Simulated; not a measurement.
# LaI (P6_3/mmc): equation of state

Aim: energy against volume of LaI in PBE, for its equilibrium volume and stiffness.

All numbers are computed with an electronic-structure code; they aren't measurements. Logs are shortened: lines on timing, memory, paths and dates and some standing lists are left out, and cuts for length are marked.

## Step 1: Starting point

It takes space group P6_3/mmc (No. 194, hexagonal). Conventional cell: a = 3.929 Å, b = 3.929 Å, c = 9.712 Å, α = 90.00°, β = 90.00°, γ = 120.00°. Around La (site symmetry -3m) lie 6 I at 3.32 Å. I (site symmetry -6m2) has 6 La at 3.32 Å as nearest neighbours.

## Step 2: Single point, PBE, 30.52 Å³/atom (volume scaled by 0.94)

input.yaml reads:

```yaml
crystal:
  lattice:
    - [3.8489897384, 0.0, 0.0]
    - [-1.9244948692, 3.3333228923, 0.0]
    - [0.0, 0.0, 9.5137402878]
  atoms:
    - { symbol: La, position: [0.0, 0.0, 0.5] }
    - { symbol: La, position: [0.0, 0.0, 0.0] }
    - { symbol: I, position: [0.6666666667, 0.3333333333, 0.75] }
    - { symbol: I, position: [0.3333333333, 0.6666666667, 0.25] }
hamiltonian:
  xc: pbe
  pseudopotentials: { kind: paw }
kpoints:
  mp_grid: { grid: [8, 8, 3] }
scf:
  occupations: { method: fermi_dirac, width: 0.05 }
output:
  forces: true
  stress: true
  eigenvalues: true
```

Potentials or basis: built-in PAW.

Run with:

```
dft run input.yaml --threads 2 --pin off --max-ram 5120MiB --backend cpu --events-out ev --progress --plain --runs-dir out
```

What it wrote:

```text
Warning: RAYON_NUM_THREADS=2 ignored (pool sized by the plan → 2); use --threads N
Engine: dft, x86_64-unknown-linux-gnu
Pseudopotentials: kind: paw
Pseudopotential: La, paw, valence charge 11, recommended cutoff 420 eV (normal), La.paw
Pseudopotential: I, paw, valence charge 17, recommended cutoff 420 eV (normal), I.paw
Functional definition: PBE
  parameter kappa = 0.804
  parameter beta = 0.06672455060314922
  exchange = pbe_x(kappa = kappa, mu = beta*pi^2/3)
  correlation = pbe_c(beta = beta)
Crystal: 4 atoms, lattice volume = 122.061 Å³
Basis set: ecut = 420 eV, 2383 PW (Γ), exchange–correlation on 54×54×128 points (8 copies of the dense FFT grid, shifted against one another)
Bands: 34, of which v1, the nominal top of the filled ones, is band 28 counted from 1 (27 counted from 0)
Symmetry: 24 space group operations
Space group: P63/mmc (ITA 194), of the structure as read, at distance tolerance 5.0e-5 Å
k-points: 20 of 192
Non-local potential: La, projectors of the file, l = 0: 3, l = 1: 2, l = 2: 2, l = 3: 3
Non-local potential: I, projectors of the file, l = 0: 2, l = 1: 2, l = 2: 2, l = 3: 2
PAW form: soft (Blöchl's): semilocal exchange-correlation on the pseudo side does not see the compensation charge
PAW one-centre angular grid: La, 590 points (default); XC on 64 Gauss nodes
PAW one-centre angular grid: I, 590 points (default); XC on 64 Gauss nodes
Initial density: superposition of atomic densities (neutral atoms: chi_scale 0, normalization atom), corrected by the library's trained network
Initial wavefunctions: pseudopotential atomic-orbital guess
Functional: x = pbe(κ = 0.804, μ = 0.2195149727645171), c = pbe(β = 0.06672455060314922)
SCF iter   1: F=—  HF=-27530.174554 eV  |F-HF|=—  |Δ(HF+E_count)|=         —  Δρ=3.18e-3  dr2=1.57e-2  ethr=1.77e-3  ⟨swp⟩=8.9  Hψ=3477  notcnv=0
preconditioner: auto → Kerker (q_TF=auto, 2.396 Å⁻¹)  [metal: Δε(μ)=0.051 eV  Ē_g=11.268 eV  σ=0.050 eV  W_gap=0.25  n_scr=36 (ndim 8)  ℏωp=19.0 eV  f_vac=0.000  D(μ)=2.47/eV (n_scr^D=10)]
SCF iter   2: F=—  HF=-27530.172177 eV  |F-HF|=—  |Δ(HF+E_count)|=   2.38e-3  Δρ=1.92e-3  dr2=5.76e-3  ethr=2.81e-5  ⟨swp⟩=3.2  Hψ=1377  notcnv=0
SCF iter   3: F=—  HF=-27530.172131 eV  |F-HF|=—  |Δ(HF+E_count)|=   4.67e-5  Δρ=4.98e-4  dr2=4.69e-4  ethr=1.03e-5  ⟨swp⟩=2.9  Hψ=972  notcnv=0
SCF iter   4: F=—  HF=-27530.172115 eV  |F-HF|=—  |Δ(HF+E_count)|=   1.54e-5  Δρ=1.61e-4  dr2=5.39e-5  ethr=8.38e-7  ⟨swp⟩=2.8  Hψ=1286  notcnv=0
SCF iter   5: F=—  HF=-27530.172156 eV  |F-HF|=—  |Δ(HF+E_count)|=   4.03e-5  Δρ=5.08e-5  dr2=4.70e-6  ethr=9.62e-8  ⟨swp⟩=2.0  Hψ=847  notcnv=0
SCF iter   6: F=-27530.172156 eV  HF=-27530.172156 eV  |F-HF|=6.38e-8  |Δ(HF+E_count)|=   5.15e-7  Δρ=8.62e-6  dr2=7.65e-8  ethr=1.79e-10  ⟨swp⟩=21.9  Hψ=4756  notcnv=0
SCF 1 converged in 6 iterations: F = -27530.172156 eV  dr2 = 7.65e-8
SCF converged after 6 iterations
Free energy (F): -27530.172156 eV
Harris-Foulkes:  -27530.172156 eV  (|F-HF|=6.38e-8)
Internal energy: -27530.152233 eV  (E = F + TS)
E sigma→0 (E₀):  -27530.162195 eV
Entropy (-TS):   -0.019923 eV (-4.981 meV/atom)
Fermi energy:    13.208144 eV
--- Per-component energies (eV) ---
  E_band       = -662.703940
  E_kinetic    = 770.744675
  E_local      = -4072.944652  (includes V_loc(G=0)·N_el)
  E_nonlocal   = 10.194552
  E_hartree    = 2074.640872
  E_xc         = -538.440160
  E_vxc        = -557.653079  (∫ρ·V_xc dr)
  E_paw        = -20466.818336  (= ΣΔE_a)
  E_vpaw       = -962.326275  (= ΣTr[D̂ρ^β])
  E_aug_tail   = -0.000069  (compensation charges beyond the density's cutoff)
  E_ewald      = -5307.529114
  E_smearing   = -0.019923  (= −TS)
  E_closure    = -0.000000  (closes the sum)
  Σ components = -27530.172156   (vs F -27530.172156, Δ=0.00e0)
--- Forces (eV/Å), atoms counted from 1 ---
  atom   1  La     0.00000000    -0.00000000     0.00000000
  atom   2  La     0.00000000     0.00000000    -0.00000000
  atom   3  I      0.00000000     0.00000000     0.00000000
  atom   4  I     -0.00000000    -0.00000000     0.00000000
  max |Σ_I F_I| component: 2.31e-18 eV/Å
--- Stress (GPa, compression-positive) ---
        4.537178       0.000000       0.000000
        0.000000       4.537178       0.000000
        0.000000       0.000000       4.321054
  P = ⅓ Tr σ = 4.4651 GPa (44.651 kbar)
--- Band table (eV; the first three rows and the last of 20) ---
  k-point 0: bands = ["-33.9090", "-33.9089", "-33.9061", "-33.9061", "-33.9061", "-33.9061", "-33.8752", "-33.8752", "-33.8752", "-33.8752", "-20.0482", "-20.0405", "-4.8387", "-4.0735", "-3.3189", "-3.3189", "-3.3049", "-3.3049", "-2.2283", "-0.9527", "6.7523", "8.4953", "9.6704", "9.6704", "10.1550", "10.1550", "11.1269", "13.0735", "13.8981", "13.9507", "13.9507", "14.2899", "14.3318", "14.5083"]
  k-point 1: bands = ["-33.9090", "-33.9089", "-33.9061", "-33.9061", "-33.9061", "-33.9061", "-33.8752", "-33.8752", "-33.8752", "-33.8752", "-20.0463", "-20.0424", "-4.6941", "-4.3298", "-3.3154", "-3.3154", "-3.3084", "-3.3084", "-1.8558", "-1.2376", "7.1210", "7.9588", "9.7773", "9.7773", "10.0174", "10.0174", "11.5980", "12.4616", "14.1286", "14.1286", "14.1416", "14.2550", "14.3768", "14.3768"]
  k-point 2: bands = ["-33.9088", "-33.9087", "-33.9063", "-33.9063", "-33.9062", "-33.9062", "-33.8752", "-33.8752", "-33.8748", "-33.8748", "-20.0333", "-20.0258", "-4.7473", "-4.0410", "-3.5624", "-3.4571", "-3.3522", "-3.3361", "-2.0048", "-1.0020", "7.0034", "8.3033", "9.1529", "9.3176", "9.5561", "9.9897", "11.4777", "13.2270", "13.6003", "13.7157", "14.1334", "14.1379", "14.4636", "14.4810"]
  k-point 19: bands = ["-33.9075", "-33.9075", "-33.9069", "-33.9069", "-33.9067", "-33.9066", "-33.8741", "-33.8741", "-33.8732", "-33.8732", "-19.9325", "-19.9297", "-4.2473", "-4.1495", "-3.9478", "-3.9167", "-3.8597", "-3.8507", "-1.2090", "-1.1000", "6.8903", "7.0904", "7.5928", "7.7604", "8.1877", "8.2924", "12.9130", "13.1125", "13.7248", "14.1341", "14.2109", "14.2905", "14.4268", "14.4499"]
```

Run time: 5.3 s. Hardware: 2 threads of Intel Xeon Platinum 8259CL at 2.50GHz (Skylake/Cascade Lake), shared host; peak memory 0.49 GiB.

Results:

```yaml
Free_energy: -27530.1722 eV
Pressure: 4.5 GPa
Band_gap_on_the_k_mesh: none (metal or under the smearing width)
```

## Step 3: Single point, PBE, 31.16 Å³/atom (volume scaled by 0.96)

input.yaml: that of step 2 with these lines changed.

```diff
@@ -2,5 +2,5 @@
   lattice:
-    - [3.8489897384, 0.0, 0.0]
-    - [-1.9244948692, 3.3333228923, 0.0]
-    - [0.0, 0.0, 9.5137402878]
+    - [3.876096193, 0.0, 0.0]
+    - [-1.9380480965, 3.3567977706, 0.0]
+    - [0.0, 0.0, 9.5807406664]
   atoms:
```

Potentials or basis: built-in PAW.

Run with:

```
dft run input.yaml --threads 2 --pin off --max-ram 5120MiB --backend cpu --events-out ev --progress --plain --runs-dir out
```

It took 4.7 s on 2 threads of Intel Xeon Platinum 8259CL at 2.50GHz (Skylake/Cascade Lake), shared host; peak memory 0.49 GiB.

The run converged. Its results:

| Item | Value |
| --- | --- |
| Free energy | -27530.2341 eV |
| Pressure | 3.2 GPa |
| Band gap on the k mesh | none (metal or under the smearing width) |

## Step 4: Single point, PBE, 31.81 Å³/atom (volume scaled by 0.98)

input.yaml: that of step 3 with these lines changed.

```diff
@@ -2,5 +2,5 @@
   lattice:
-    - [3.876096193, 0.0, 0.0]
-    - [-1.9380480965, 3.3567977706, 0.0]
-    - [0.0, 0.0, 9.5807406664]
+    - [3.9028287356, 0.0, 0.0]
+    - [-1.9514143678, 3.3799488316, 0.0]
+    - [0.0, 0.0, 9.6468168279]
   atoms:
@@ -21 +21,5 @@
   eigenvalues: true
+  write_density: true
+  write_potential: true
+  elf: true
+  volumetric_format: npy
```

Run with:

```
dft run input.yaml --threads 2 --pin off --max-ram 5120MiB --backend cpu --events-out ev --progress --plain --runs-dir out
```

Run time: 5.8 s. Hardware: 2 threads of Intel Xeon Platinum 8259CL at 2.50GHz (Skylake/Cascade Lake), shared host; peak memory 0.51 GiB.

It converged, with:

* Free energy: -27530.2768 eV
* Pressure: 2.1 GPa
* Band gap on the k mesh: none (metal or under the smearing width)

## Step 5: Single point, PBE, 32.46 Å³/atom

input.yaml: that of step 4 with these lines changed.

```diff
@@ -2,5 +2,5 @@
   lattice:
-    - [3.9028287356, 0.0, 0.0]
-    - [-1.9514143678, 3.3799488316, 0.0]
-    - [0.0, 0.0, 9.6468168279]
+    - [3.9292, 0.0, 0.0]
+    - [-1.9646, 3.4027870165, 0.0]
+    - [0.0, 0.0, 9.712]
   atoms:
@@ -21,5 +21 @@
   eigenvalues: true
-  write_density: true
-  write_potential: true
-  elf: true
-  volumetric_format: npy
```

Potentials or basis: built-in PAW.

Run with:

```
dft run input.yaml --threads 2 --pin off --max-ram 5120MiB --backend cpu --events-out ev --progress --plain --runs-dir out
```

What it wrote:

```text
Warning: RAYON_NUM_THREADS=2 ignored (pool sized by the plan → 2); use --threads N
[... 9 set-up lines as earlier in the session ...]
Crystal: 4 atoms, lattice volume = 129.852 Å³
Basis set: ecut = 420 eV, 2553 PW (Γ), exchange–correlation on 54×54×144 points (8 copies of the dense FFT grid, shifted against one another)
Bands: 34, of which v1, the nominal top of the filled ones, is band 28 counted from 1 (27 counted from 0)
[... 1 set-up line as earlier in the session ...]
Space group: P63/mmc (ITA 194), of the structure as read, at distance tolerance 5.1e-5 Å
[... 25 lines left out ...]
Fermi energy:    12.318822 eV
--- Per-component energies (eV) ---
  E_band       = -712.232609
  E_kinetic    = 766.148506
  E_local      = -4237.154484  (includes V_loc(G=0)·N_el)
  E_nonlocal   = 10.086878
  E_hartree    = 2132.922513
  E_xc         = -536.377422
  E_vxc        = -554.836888  (∫ρ·V_xc dr)
  E_paw        = -20466.725511  (= ΣΔE_a)
  E_vpaw       = -962.318268  (= ΣTr[D̂ρ^β])
  E_aug_tail   = -0.000022  (compensation charges beyond the density's cutoff)
  E_ewald      = -5199.181792
  E_smearing   = -0.020892  (= −TS)
  E_closure    = -0.000000  (closes the sum)
  Σ components = -27530.302227   (vs F -27530.302227, Δ=0.00e0)
--- Forces (eV/Å), atoms counted from 1 ---
  atom   1  La    -0.00000000    -0.00000000     0.00000000
  atom   2  La    -0.00000000     0.00000000     0.00000000
  atom   3  I      0.00000000    -0.00000000     0.00000000
  atom   4  I      0.00000000     0.00000000     0.00000000
  max |Σ_I F_I| component: 1.05e-30 eV/Å
--- Stress (GPa, compression-positive) ---
        1.239730       0.000000      -0.000000
       -0.000000       1.239730      -0.000000
       -0.000000      -0.000000       0.762187
  P = ⅓ Tr σ = 1.0805 GPa (10.805 kbar)
--- Band table (eV; the first three rows and the last of 20) ---
  k-point 0: bands = ["-34.7581", "-34.7580", "-34.7538", "-34.7538", "-34.7538", "-34.7538", "-34.7216", "-34.7216", "-34.7216", "-34.7216", "-21.0866", "-21.0814", "-5.6127", "-5.0440", "-4.4030", "-4.4030", "-4.3926", "-4.3926", "-2.9415", "-1.9679", "5.9940", "7.5785", "8.7707", "8.7707", "9.1907", "9.1907", "10.2988", "12.1506", "12.9606", "13.0396", "13.0396", "13.2812", "13.3166", "13.4771"]
  k-point 1: bands = ["-34.7581", "-34.7581", "-34.7538", "-34.7538", "-34.7538", "-34.7538", "-34.7216", "-34.7216", "-34.7216", "-34.7216", "-21.0853", "-21.0827", "-5.4977", "-5.2211", "-4.4004", "-4.4004", "-4.3952", "-4.3952", "-2.6705", "-2.1921", "6.3234", "7.0857", "8.8645", "8.8645", "9.0729", "9.0729", "10.7604", "11.5920", "13.1598", "13.1868", "13.1868", "13.2524", "13.3872", "13.3872"]
  k-point 2: bands = ["-34.7579", "-34.7579", "-34.7540", "-34.7539", "-34.7539", "-34.7539", "-34.7216", "-34.7216", "-34.7213", "-34.7213", "-21.0752", "-21.0702", "-5.5400", "-5.0185", "-4.5801", "-4.5151", "-4.4301", "-4.4182", "-2.7744", "-1.9989", "6.2186", "7.4237", "8.2908", "8.4238", "8.6652", "9.0418", "10.6244", "12.2998", "12.6935", "12.7957", "13.1630", "13.1931", "13.4338", "13.4762"]
  k-point 19: bands = ["-34.7570", "-34.7570", "-34.7544", "-34.7544", "-34.7542", "-34.7542", "-34.7208", "-34.7208", "-34.7201", "-34.7201", "-20.9987", "-20.9968", "-5.1448", "-5.0725", "-4.9421", "-4.8885", "-4.8704", "-4.8350", "-2.0831", "-1.9997", "6.2053", "6.4048", "6.8562", "6.9674", "7.3585", "7.4369", "12.0355", "12.2107", "12.7961", "13.1264", "13.2164", "13.2700", "13.3957", "13.4114"]
```

Wall time 5 s (2 threads of Intel Xeon Platinum 8259CL at 2.50GHz (Skylake/Cascade Lake), shared host); peak memory 0.51 GiB.

What came out:

- Free energy: -27530.3022 eV
- Pressure: 1.1 GPa
- Band gap on the k mesh: none (metal or under the smearing width)

## Step 6: Single point, PBE, 33.11 Å³/atom (volume scaled by 1.02)

input.yaml: that of step 5 with these lines changed.

```diff
@@ -2,5 +2,5 @@
   lattice:
-    - [3.9292, 0.0, 0.0]
-    - [-1.9646, 3.4027870165, 0.0]
-    - [0.0, 0.0, 9.712]
+    - [3.9552219504, 0.0, 0.0]
+    - [-1.9776109752, 3.4253226866, 0.0]
+    - [0.0, 0.0, 9.7763197552]
   atoms:
```

Potentials or basis: built-in PAW.

Run with:

```
dft run input.yaml --threads 2 --pin off --max-ram 5120MiB --backend cpu --events-out ev --progress --plain --runs-dir out
```

Wall time 6.1 s (2 threads of Intel Xeon Platinum 8259CL at 2.50GHz (Skylake/Cascade Lake), shared host); peak memory 0.51 GiB.

It converged, with:

| Item | Value |
| --- | --- |
| Free energy | -27530.3124 eV |
| Pressure | 0.2 GPa |
| Band gap on the k mesh | none (metal or under the smearing width) |

## Step 7: Single point, PBE, 33.76 Å³/atom (volume scaled by 1.04)

input.yaml: that of step 6 with these lines changed.

```diff
@@ -2,5 +2,5 @@
   lattice:
-    - [3.9552219504, 0.0, 0.0]
-    - [-1.9776109752, 3.4253226866, 0.0]
-    - [0.0, 0.0, 9.7763197552]
+    - [3.9809059295, 0.0, 0.0]
+    - [-1.9904529647, 3.447565665, 0.0]
+    - [0.0, 0.0, 9.8398041299]
   atoms:
```

Run with:

```
dft run input.yaml --threads 2 --pin off --max-ram 5120MiB --backend cpu --events-out ev --progress --plain --runs-dir out
```

Wall time 5.4 s (2 threads of Intel Xeon Platinum 8259CL at 2.50GHz (Skylake/Cascade Lake), shared host); peak memory 0.49 GiB.

It converged, with:

```
Free energy            : -27530.3089 eV
Pressure               : -0.6 GPa
Band gap on the k mesh : none (metal or under the smearing width)
```

## Step 8: Single point, PBE, 34.41 Å³/atom (volume scaled by 1.06)

input.yaml: that of step 7 with these lines changed.

```diff
@@ -2,5 +2,5 @@
   lattice:
-    - [3.9809059295, 0.0, 0.0]
-    - [-1.9904529647, 3.447565665, 0.0]
-    - [0.0, 0.0, 9.8398041299]
+    - [4.0062627019, 0.0, 0.0]
+    - [-2.0031313509, 3.469525274, 0.0]
+    - [0.0, 0.0, 9.9024797314]
   atoms:
```

Run with:

```
dft run input.yaml --threads 2 --pin off --max-ram 5120MiB --backend cpu --events-out ev --progress --plain --runs-dir out
```

It took 5.2 s on 2 threads of Intel Xeon Platinum 8259CL at 2.50GHz (Skylake/Cascade Lake), shared host; peak memory 0.48 GiB.

The run converged. Its results:

| Item | Value |
| --- | --- |
| Free energy | -27530.2934 eV |
| Pressure | -1.3 GPa |
| Band gap on the k mesh | none (metal or under the smearing width) |

## Step 9: Equation of state, PBE

Potentials or basis: built-in PAW.

This step only gathers the single runs of the series.

What came out:

```
Equilibrium volume                        : 33.26 Å³/atom
Bulk modulus at fixed shape and positions : 42 GPa
Pressure derivative of the bulk modulus   : 4.9
```

Energy against volume, from the lowest point:
| volume (Å³/atom) | energy (meV/atom) |
| --- | --- |
| 30.515 | 35.06 |
| 31.164 | 19.57 |
| 31.814 | 8.91 |
| 32.463 | 2.54 |
| 33.112 | 0.00 |
| 33.761 | 0.86 |
| 34.411 | 4.76 |

Caveat: the cell was scaled at fixed shape and fractional positions, which overstates the stiffness of a crystal with free parameters, most of all of layers and chains. The run has no spin-orbit coupling, so splittings on I, La are missing.
